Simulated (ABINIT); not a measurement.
GaGeTe, 6 atoms in the cell. The structure is trigonal, space group R-3m (No. 166). Conventional cell: a = 4.072 Å, b = 4.072 Å, c = 36.015 Å, α = 90.00°, β = 90.00°, γ = 120.00°. Around Te (site symmetry 3m) lie 3 Ga at 2.67 Å. Ge (site symmetry 3m) is surrounded by 1 Ga at 2.44 Å and 3 Ge at 2.48 Å. Ga (site symmetry 3m) is surrounded by 1 Ge at 2.44 Å and 3 Te at 2.67 Å. The cell is a database's computed one.

| Quantity | Value |
| --- | --- |
| Program | ABINIT 10.8.3 (patched build) |
| Task | single point |
| Functional | PBEsol |
| Potentials or basis | JTH PAW PBE v2.0 |
| Cutoff | 544 eV |
| k mesh | 3 × 3 × 3 |
| Occupations | fermi-dirac, width 0.05 eV |
| Spin | no spin polarisation |
| Fine-grid cutoff | 1088.46 eV |
| Exchange and correlation inside the PAW spheres | full angular mesh (pawxcdev 0, this build's default; the released program takes 1) |

Potentials or basis: JTH PAW PBE v2.0.

The run is started by

```console
$ abinit run.abi > log 2>&1
```

Hardware: 1 thread of Arm Neoverse V1, with other jobs on the host.

How long does it take, and how much memory?

Wall time 6.8 min on 1 thread of Arm Neoverse V1, with other jobs on the host, peak memory 1.1 GiB. Counts: scf iterations 17, mpi ranks 1, k points 6, bands 40, plane waves 4999.
